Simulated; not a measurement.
Single run: LaMg₂

Input:

```yaml
crystal:
  lattice:
    - [0.0, 4.382061, 4.382061]
    - [4.382061, 0.0, 4.382061]
    - [4.382061, 4.382061, 0.0]
  atoms:
    - { symbol: Mg, position: [0.625, 0.625, 0.625] }
    - { symbol: Mg, position: [0.125, 0.625, 0.625] }
    - { symbol: Mg, position: [0.625, 0.625, 0.125] }
    - { symbol: Mg, position: [0.625, 0.125, 0.625] }
    - { symbol: La, position: [0.0, 0.0, 0.0] }
    - { symbol: La, position: [0.25, 0.25, 0.25] }
  symmetry: { tolerance: 0.0003 }
kpoints:
  mp_grid: { grid: [4, 4, 4], shift: [0, 0, 0] }
magnetization:
  spin_polarized: false
scf:
  occupations: { method: fermi_dirac }
  initial_density: { chi_scale: 0.1 }
hamiltonian:
  pseudopotentials: { kind: paw }
  xc: pbe
basis:
  ecutwfc: "33.1 Ry"
output:
  forces: true
  stress: true
  eigenvalues: true
```

The command:

```bash
dft run input.yaml --threads 1 --pin off --max-ram 2560MiB --backend cpu --events-out ev --progress --plain --runs-dir out
```

Origin of the cell: a database entry, scaled a little.

The smearing width isn't typed, so it takes its default of 0.1 eV.

Output (shortened):

```
Pseudopotentials: kind: paw
Pseudopotential: Mg, paw, valence charge 10, recommended cutoff 420 eV (normal), Mg.paw
Pseudopotential: La, paw, valence charge 11, recommended cutoff 420 eV (normal), La.paw
Functional definition: PBE
  exchange = pbe_x(kappa = kappa, mu = beta*pi^2/3)
  correlation = pbe_c(beta = beta)
Crystal: 6 atoms, lattice volume = 168.293 Å³
Basis set: ecut = 450.348442 eV, 3695 PW (Γ), exchange–correlation on 90×90×90 points (8 copies of the dense FFT grid, shifted against one another)
Bands: 38, of which v1, the nominal top of the filled ones, is band 31 counted from 1 (30 counted from 0)
Symmetry: 48 space group operations
Space group: Fd-3m (ITA 227), of the structure as read, at distance tolerance 1.7e-3 Å
k-points: 8 of 64
[… 4 lines left out …]
Initial density: superposition of atomic densities (chi_scale 0.1, normalization cell, long waves kept (reshape's long-wave potential 0.00 eV rms))
Functional: x = pbe(κ = 0.804, μ = 0.219515), c = pbe(β = 0.066725)
SCF iter   1: F=—  HF=-20196.934814 eV  Δρ=2.20e-2  dr2=3.03e0
SCF iter   2: F=—  HF=-20196.485183 eV  Δρ=1.35e-2  dr2=1.01e0
SCF iter   3: F=—  HF=-20196.218785 eV  Δρ=3.21e-3  dr2=2.78e-2
SCF iter   4: F=—  HF=-20196.213800 eV  Δρ=1.08e-3  dr2=2.82e-3
SCF iter   5: F=—  HF=-20196.213413 eV  Δρ=2.28e-4  dr2=2.18e-4
SCF iter   6: F=—  HF=-20196.213399 eV  Δρ=5.54e-5  dr2=3.53e-6
SCF iter   7: F=—  HF=-20196.213450 eV  Δρ=1.91e-5  dr2=6.43e-7
SCF iter   8: F=-20196.213450 eV  HF=-20196.213450 eV  Δρ=5.00e-6  dr2=8.80e-8
SCF 1 converged in 8 iterations: F = -20196.213450 eV  dr2 = 8.80e-8
SCF converged after 8 iterations
Free energy (F): -20196.213450 eV
Harris-Foulkes:  -20196.213450 eV  (|F-HF|=2.38e-8)
Internal energy: -20195.975818 eV  (E = F + TS)
E sigma→0 (E₀):  -20196.094634 eV
Entropy (-TS):   -0.237632 eV (-39.605 meV/atom)
Fermi energy:    7.794023 eV
--- Per-component energies (eV) ---
  E_band       = -1490.576583
  E_kinetic    = 682.384033
  E_local      = -7334.180897  (includes V_loc(G=0)·N_el)
  E_nonlocal   = 572.687742
  E_hartree    = 2633.214736
  E_xc         = -391.285073
  E_vxc        = -440.309005  (∫ρ·V_xc dr)
  E_paw        = -12001.343481  (= ΣΔE_a)
  E_vpaw       = -237.581264  (= ΣTr[D̂ρ^β])
  E_aug_tail   = -0.000014  (compensation charges beyond the density's cutoff)
  E_ewald      = -4357.452863
  E_smearing   = -0.237632  (= −TS)
  Σ components = -20196.213450   (vs F -20196.213450, Δ=0.00e0)
--- Forces (eV/Å), atoms counted from 1 ---
  atom   1  Mg     0.000000     0.000000     0.000000
  atom   2  Mg     0.000000    -0.000000     0.000000
  atom   3  Mg    -0.000000    -0.000000     0.000000
  atom   4  Mg    -0.000000     0.000000     0.000000
  atom   5  La     0.000000     0.000000     0.000000
  atom   6  La     0.000000    -0.000000     0.000000
  max |Σ_I F_I| component: 4.63e-18 eV/Å
--- Stress (GPa, compression-positive) ---
        0.432957      -0.000000      -0.000000
        0.000000       0.432957      -0.000000
        0.000000      -0.000000       0.432957
  P = ⅓ Tr σ = 0.4330 GPa (4.330 kbar)
```

Caveats: no spin-orbit coupling, though heavy elements are present; the k mesh is coarse if the cell is a metal.

Time: 4.7 s on 1 thread of Intel(R) Xeon(R) Platinum 8375C CPU @ 2.90GHz (Ice Lake), with other jobs on the host, peak memory 0.46 GiB, from the program's own first density.
